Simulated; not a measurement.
# NbN: stress in a strained cell

NbN is deformed so: equal xy, yz and zx engineering shear strains of +1 %. What stress and forces result, by LAPW, PAW and all-electron datasets made for the crystal?

Method: DFT LDA, scalar-relativistic.

## 1. The system as given

The structure is hexagonal, space group P6_3/mmc (No. 194). The conventional cell has a = 2.967 Å, b = 2.967 Å, c = 5.538 Å, α = 90.00°, β = 90.00°, γ = 120.00°. Nb (site symmetry -6m2) is surrounded by 6 N at 2.20 Å. Around N (site symmetry -3m) lie 6 Nb at 2.20 Å.

As a file:

```cif
data_structure
_symmetry_space_group_name_H-M 'P6_3/mmc'
_symmetry_Int_Tables_number 194
_cell_length_a 2.9670
_cell_length_b 2.9670
_cell_length_c 5.5380
_cell_angle_alpha 90.000
_cell_angle_beta 90.000
_cell_angle_gamma 120.000
_cell_volume 42.22
loop_
_atom_site_label
_atom_site_type_symbol
_atom_site_symmetry_multiplicity
_atom_site_Wyckoff_symbol
_atom_site_fract_x
_atom_site_fract_y
_atom_site_fract_z
_atom_site_occupancy
Nb1 Nb 2 c 0.33333 0.66667 0.25000 1
N1 N 2 a 0.00000 0.00000 0.00000 1
```

The file gives the conventional cell by its symmetry; the runs use the cell typed in the input.

Atoms are numbered in the order of the input: Nb1, Nb2, N3, N4.

## 2. The deformed structure

Space group P6_3/mmc before, P-1 after.

## 3. LAPW, all electrons

The input, input.yaml:

```yaml
crystal:
  lattice:
    - [2.9670011375, 0.0148350057, 0.0148350057]
    - [-1.470653077, 2.5620808553, 0.005429989]
    - [0.02769, 0.02769, 5.538]
  atoms:
    - { symbol: Nb, position: [0.3333333333, 0.6666666667, 0.25] }
    - { symbol: Nb, position: [0.6666666667, 0.3333333333, 0.75] }
    - { symbol: "N", position: [0.0, 0.0, 0.0] }
    - { symbol: "N", position: [0.0, 0.0, 0.5] }
kpoints:
  mp_grid: { grid: [13, 13, 6] }
  band_path:
    path:
      - [0.0, 0.0, 0.0]
      - [0.0, -0.5, 0.0]
      - [0.0, 0.0, 0.5]
      - [0.0, 0.0, 0.0]
      - [-0.5, 0.0, 0.0]
      - [-0.5, 0.5, -0.5]
      - [0.0, 0.0, 0.0]
      - [-0.5, 0.0, -0.5]
      - [-0.5, 0.5, 0.0]
    npoints: 5
scf:
  occupations: { method: fermi_dirac, width: 0.03 }
hamiltonian:
  xc: lda
  pseudopotentials: { kind: all_electron, lapw: { basis_error: 0.0005 } }
output:
  forces: true
  stress: true
  eigenvalues: true
```

Launch:

```sh
> dft run input.yaml --threads 1 --pin off --max-ram 4096MiB --backend cpu --events-out ev --progress --plain --runs-dir out
```

## 4. Frozen-core PAW

The input, input.yaml:

```yaml
crystal:
  lattice:
    - [2.9670011375, 0.0148350057, 0.0148350057]
    - [-1.470653077, 2.5620808553, 0.005429989]
    - [0.02769, 0.02769, 5.538]
  atoms:
    - { symbol: Nb, position: [0.3333333333, 0.6666666667, 0.25] }
    - { symbol: Nb, position: [0.6666666667, 0.3333333333, 0.75] }
    - { symbol: "N", position: [0.0, 0.0, 0.0] }
    - { symbol: "N", position: [0.0, 0.0, 0.5] }
kpoints:
  mp_grid: { grid: [13, 13, 6] }
scf:
  occupations: { method: fermi_dirac, width: 0.03 }
hamiltonian:
  xc: lda
  pseudopotentials: { kind: paw }
output:
  forces: true
  stress: true
  eigenvalues: true
  efg: { contact_densities: true }
  write_density: true
  write_potential: true
  elf: true
  volumetric_format: npy
```

## 5. All-electron PAW on datasets made for the crystal

Changes to input.yaml since step 4:

```diff
@@ -16,3 +16,3 @@
   xc: lda
-  pseudopotentials: { kind: paw }
+  pseudopotentials: { kind: all_electron, datasets: crystal }
 output:
@@ -22,5 +22 @@
   efg: { contact_densities: true }
-  write_density: true
-  write_potential: true
-  elf: true
-  volumetric_format: npy
```

(Steps that only read results are left out.)

**Question.** What will these runs give? Wanted: pressure; largest shear or deviatoric stress.

**Answer**, as computed:

| quantity | value |
| --- | --- |
| pressure | LAPW -9.34, PAW -9.39, crystal datasets -9.34 GPa |
| largest shear or deviatoric stress (LAPW) | 1.95 GPa |

The largest part of the stress beyond the pressure is 1.95 GPa in size; the atoms are carried along and not relaxed. No run of the undeformed cell stands beside it, so pressure and stress hold what the given cell had before the change, as far as its symmetry allows. PAW: stress within 0.07 GPa of LAPW, forces within 1 meV/Å. Crystal datasets: stress within 0.01 GPa of LAPW, forces within 1 meV/Å.

Time and hardware: 3 timed runs behind this (inputs of 4 atoms) took 34 s to 7.6 min of wall time each, on one thread of Arm Neoverse V2. The hosts were shared, so the times are rough. The program was a development build.
